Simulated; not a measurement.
An input for the program (CuS):

input.yaml

```yaml
crystal:
  lattice:
    - [0.0, 2.439903, 2.439903]
    - [2.439903, 0.0, 2.439903]
    - [2.439903, 2.439903, 0.0]
  atoms:
    - { symbol: Cu, position: [0.0, 0.0, 0.0], spin: 0.6, spin_axis: [0.424, 0.424, 0.0] }
    - { symbol: S, position: [0.5, 0.5, 0.5] }
hamiltonian:
  xc: lda
  pseudopotentials: { kind: paw }
  dispersion: rvv10
magnetization:
  noncollinear: true
  spin_orbit: false
kpoints:
  mp_grid: { grid: [9, 9, 9] }
scf:
  occupations: { method: gaussian, width: 0.15 }
output:
  forces: true
  stress: true
  eigenvalues: true
```

Potentials or basis: built-in PAW.

Command:

```sh
$ dft run input.yaml --threads 1 --pin off --max-ram 2560MiB --backend cpu --events-out ev --progress --plain --runs-dir out
```

Problem. Does this run start?

Solution. The run stopped without a result. It printed:

Output:

```text
Error: inconsistent input (hamiltonian.dispersion, hamiltonian.xc): `dispersion: rvv10` has no canonical (b, C) pairing for the chosen semilocal exchange/correlation — only rPW86-x + PBE96-c (the original rVV10) and r²SCAN are tabulated
```

The run behind this (2 atoms in its input) lasted 0.02 s of wall time on one thread of Arm Neoverse V1. The host was shared with other jobs. The program was a development build.
